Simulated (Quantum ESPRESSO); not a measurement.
Crystal: CuO.

```xyz
6
Lattice="4.1609 0.0000 0.0000 0.0000 4.1609 0.0000 0.0000 0.0000 3.8876" Properties=species:S:1:pos:R:3 pbc="T T T"
Cu    2.0805    0.0000    1.9438
Cu    0.0000    2.0805    1.9438
Cu    0.0000    0.0000    0.0000
O     0.0000    0.0000    1.9438
O     2.0805    0.0000    0.0000
O     0.0000    2.0805    0.0000
```

Measurements of this composition are mostly on another form, of space group No. 15.

```yaml
Program: Quantum ESPRESSO 7.5
Task: single point
Functional: PBE
Potentials_or_basis: SSSP 1.3 efficiency PBE
Cutoff: 748 eV
Density_cutoff: 5987 eV
k_mesh: 7 × 7 × 7
Occupations: fermi-dirac, width 0.05 eV
Spin: no spin polarisation
```

On this cell: pressure 1.5 GPa; largest force under 0.003 eV/Å; band gap on the k mesh none (metal or under the smearing width).

The same run follows on a disturbed copy (atoms moved at random, drawn with an rms of 0.05 Å):

```
Cu O
1.0
     4.16094    0.00000    0.00000
     0.00000    4.16094    0.00000
     0.00000    0.00000    3.88764
Cu O
3 3
Direct
  0.50463 0.00547 0.48906
  0.99872 0.49951 0.49366
  0.01083 0.99558 0.00008
  0.00346 0.99483 0.50227
  0.50448 0.99361 0.99928
  0.00002 0.49581 0.00912
```

Problem. What does the disturbed cell give?

Solution. The energy (extrapolated to zero smearing) moves by +6.7 meV/atom; pressure 1.9 GPa; largest force 0.796 eV/Å; band gap on the k mesh none (metal or under the smearing width).

Forces in eV/Å, atoms in the order of the input:
```
Cu   0.015 -0.030  0.558
Cu  -0.011 -0.143  0.784
Cu  -0.188  0.011  0.008
O    0.032  0.107 -0.122
O    0.102  0.058 -0.458
O    0.051 -0.005 -0.770
```

Stress tensor (GPa, compression positive):
```
1.86 0.01 0.00
0.01 1.84 0.09
0.00 0.09 1.92
```

Caveats: an odd number of electrons without spin polarisation forces a metal; a magnetic or distorted state may lie lower; the run has no spin polarisation; semilocal functionals often make such compounds metallic where correlation or magnetic order opens a gap, which also shifts bond lengths.

Cost: of two timed runs behind this (PBE single point; inputs of 6 atoms), the shorter took 2.2 min of wall time and the longer 7.5 min, on one thread of Intel Xeon at 2.7 GHz. Launch command of the longer: `OMP_NUM_THREADS=1 pw.x -in pw.in > pw.out`. The hosts were shared with other jobs, which can slow a run.
